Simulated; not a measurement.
ScRu: strain energy, fitted

ScRu, Pm-3m, a = 3.167 Å. The structure is a Materials Project entry; whether it is the stable form wasn't checked. The program: PBEsol, PAW, 420 eV, Γ-centred 14×14×14 mesh on 2 atoms, Gaussian smearing 0.10 eV; no spin polarisation. Series: uniaxial strain along a, with b, c and atoms relaxed; x is the strain in per cent. y is the free energy over the unstrained cell, V0 = 15.875 Å³/atom.

```tsv
x (%)	y (meV/atom)
-6.0	?
-4.0	17.76
-2.0	4.24
0.0	0.00
2.0	3.77
4.0	14.30
6.0	30.55
```

Problem. Fit y = c2 x² + c3 x³ to the other rows, turn c2 into a modulus, and predict the missing energy.

Solution. Least squares on the rows shown. y = 1.0043 x² − 0.026113 x³. In eV per unit strain² c2 is 10.04; this is Young's modulus along the axis (E = ½ Y V0 ε²): 2 × 10.04 × 160.2 / (15.875) = 203 GPa. At x = -6.0 the fit asked for gives 41.80 meV/atom. The run gave 41.85 meV/atom, so the fit is 0.05 meV/atom too low, within the rms miss on the fitted rows (0.05 meV/atom).

Wall time of the runs with 2 atoms in the input, where recorded: PBEsol single point, 3.5 s; PBEsol cell relaxation (6 runs), 24 to 27 s each. They ran on one thread (processor not recorded). This isn't a like-for-like benchmark. The program was a development build.
